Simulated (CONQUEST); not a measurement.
**SnS under changes of volume**

One of the cells (24.863 Å³/atom); the others are scaled copies at fixed shape and fractional positions:

```
Sn S
1.0
     4.14800    0.00000    0.00000
     0.00000    4.17700    0.00000
     0.00000    0.00000   11.48000
Sn S
4 4
Direct
  0.00000 0.75000 0.12000
  0.50000 0.75000 0.62000
  0.00000 0.25000 0.88000
  0.50000 0.25000 0.38000
  0.00000 0.75000 0.34900
  0.50000 0.75000 0.84900
  0.00000 0.25000 0.65100
  0.50000 0.25000 0.15100
```

Measurements of this composition are mostly on another form, of space group No. 62.

* Program: CONQUEST 1.3
* Functional: PBEsol
* Potentials or basis: PseudoDojo NC PBEsol, DZP, grid of 40 × 40 × 108 points
* k mesh: 7 × 7 × 3
* Occupations: fermi-dirac, width 0.05 eV
* Spin: no spin polarisation

```csv
volume (Å³/atom),energy over the lowest point (meV/atom),pressure (GPa),gap on the mesh (eV),largest force (eV/Å)
23.371,0.00,0.2,0.31,0.294
23.869,1.50,-1.2,0.40,0.174
24.366,6.95,-2.3,0.49,0.260
24.863,15.80,-3.3,0.57,0.372
25.360,27.45,-4.2,0.64,0.478
25.858,41.93,-5.1,0.71,0.575
26.355,?,?,?,?
```

Q: What does the run at 26.355 Å³/atom give?

A: Energy over the lowest point 59.07 meV/atom; pressure -5.9 GPa; gap on the mesh 0.77 eV; largest force 0.668 eV/Å.

Worked out: A Birch-Murnaghan fit of order 3 (a polynomial in V^(-2/3)) to the other rows has its minimum at 23.44 Å³/atom with B0 = V·E''(V) = 66 GPa and B' = 5.2 at fixed shape and positions, which overstates the stiffness. It gives 58.55 meV/atom at 26.355 Å³/atom, against the run's 59.07, and -dE/dV = -5.7 GPa, against -5.9. A straight line through the other rows of the gap, of slope 3.96 eV per unit of ln V, extrapolates to 0.79 eV, against the run's 0.77.

Energies are extrapolated to zero smearing.

Caveats: spin-orbit coupling is left out, which moves the levels of the heavy elements; an odd mesh through Γ misses points on the zone boundary, where band edges often lie; the cell was measured hot, at 905 K; the basis of atomic orbitals isn't converged, which shifts pressures, moduli and gaps.

Cost: 7 timed runs behind this (PBEsol equation of state) needed 49 to 64 s of wall time each (median 53 s), on one thread of Intel Xeon 6975P-C (Granite Rapids). Launch command: `OMP_NUM_THREADS=1 Conquest`. The hosts were shared with other jobs, which can slow a run.
